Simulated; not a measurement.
## Stress against strain in NbH$_{2}$

```
CELL_PARAMETERS angstrom
0.00000 2.28150 2.28150
2.28150 0.00000 2.28150
2.28150 2.28150 0.00000
ATOMIC_POSITIONS crystal
Nb 0.00000 0.00000 0.00000
H 0.25000 0.25000 0.25000
H 0.75000 0.75000 0.75000
```

Atoms are numbered in the order listed.

The geometry is COD entry 9009022, unchecked; take it as a test cell.

Spin polarisation is left out, and whether a magnetic state lies lower isn't shown here.

Computed with an electronic-structure code, DFT, LDA, all-electron LAPW, scalar-relativistic.

The runs use a Γ-centred 15×15×15 k mesh, Fermi–Dirac smearing of 0.03 eV, basis error target 1 meV/atom, no spin polarisation.

The strain is applied along the Cartesian axes of the cell as listed (the other components stay zero). Fractional coordinates are held (clamped ions).

σ is the change of stress from the unstrained cell, whose pressure is -8.19 GPa (positive in compression); in σ tension is positive, so slopes are stress–strain coefficients at that pressure. In a metal the k mesh adds noise.

Only quantities that a quadratic follows smoothly over the whole series are listed; rougher ones are left out.

```
εxx = εyy  σzz (GPa)  σxx (GPa)
  -0.0200      -5.35      -8.25
   0.0000       0.00       0.00
   0.0100       2.23       3.62
   0.0200       4.21       6.93
```

Fit the series and read off the stiffness at zero strain.

Least-squares fits y = p0 + p1 x + p2 x² to the rows give σzz (GPa): p1 = 239, p2 = -1400; σxx (GPa): p1 = 379, p2 = -1600. So 2 C12 = 239 GPa and C11 + C12 = 379 GPa.

One run, at εxx = εyy = -0.0100, is withheld. Predict its row.

The fits give -2.54, -3.96; the run gave -2.51, -3.95.

Time and hardware: 5 timed runs behind this (inputs of 3 atoms) needed 21 to 23 s of wall time each (median 22 s), on one thread of Arm Neoverse V1 or Intel Xeon 6975P-C (Granite Rapids). Launch command: `dft run input.yaml --threads 1 --pin off --max-ram 4096MiB --backend cpu --events-out ev --progress --plain --runs-dir out`. The hosts were shared with other jobs. The program was a development build.
